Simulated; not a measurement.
Write the native input for the program that does the following.

| Item | Value |
| --- | --- |
| Task | relaxation of cell and atoms |
| Functional | PBEsol |
| Potentials or basis | all-electron LAPW, scalar-relativistic |
| Basis error allowed | 0.002 eV/atom |
| k mesh | 7 × 7 × 7 |
| Occupations | fermi-dirac, width 0.05 eV |
| Spin | no spin polarisation |

Crystal: Cu3Pd.

```
CELL_PARAMETERS angstrom
3.69000 0.00000 0.00000
0.00000 3.69000 0.00000
0.00000 0.00000 3.69000
ATOMIC_POSITIONS crystal
Pd 0.00000 0.00000 0.00000
Cu 0.50000 0.50000 0.00000
Cu 0.50000 0.00000 0.50000
Cu 0.00000 0.50000 0.50000
```

The input as run:

input.yaml

```yaml
crystal:
  lattice:
    - [3.69, 0.0, 0.0]
    - [0.0, 3.69, 0.0]
    - [0.0, 0.0, 3.69]
  atoms:
    - { symbol: Pd, position: [0.0, 0.0, 0.0] }
    - { symbol: Cu, position: [0.5, 0.5, 0.0] }
    - { symbol: Cu, position: [0.5, 0.0, 0.5] }
    - { symbol: Cu, position: [0.0, 0.5, 0.5] }
kpoints:
  mp_grid: { grid: [7, 7, 7] }
scf:
  occupations: { method: fermi_dirac, width: 0.05 }
hamiltonian:
  xc: pbesol
  pseudopotentials: { kind: all_electron, lapw: { basis_error: 0.002 } }
output:
  forces: true
  stress: true
relax:
  f_tol: 0.005
  max_steps: 60
  cell: {}
```

Potentials or basis: all-electron LAPW, scalar-relativistic.

Run with:

```sh
$ dft run input.yaml --threads 2 --pin off --max-ram 8192MiB --backend cpu --events-out ev --progress --plain --runs-dir out
```

It gave:

```yaml
Relaxed_volume: 12.21 Å³/atom
Relaxed_cell: a = 3.655 Å, b = 3.655 Å, c = 3.655 Å, α = 90.00°, β = 90.00°, γ = 90.00°
Space_group_after_relaxing_to_0.05_Å: Pm-3m (No. 221)
Energy_gained_by_relaxing: 5.2 meV/atom
Ionic_steps: 5
Pressure_after_relaxing: 0.0 GPa
```

It took 31 s on 2 threads of Arm Neoverse V2, on a shared host, peak memory 0.41 GiB.
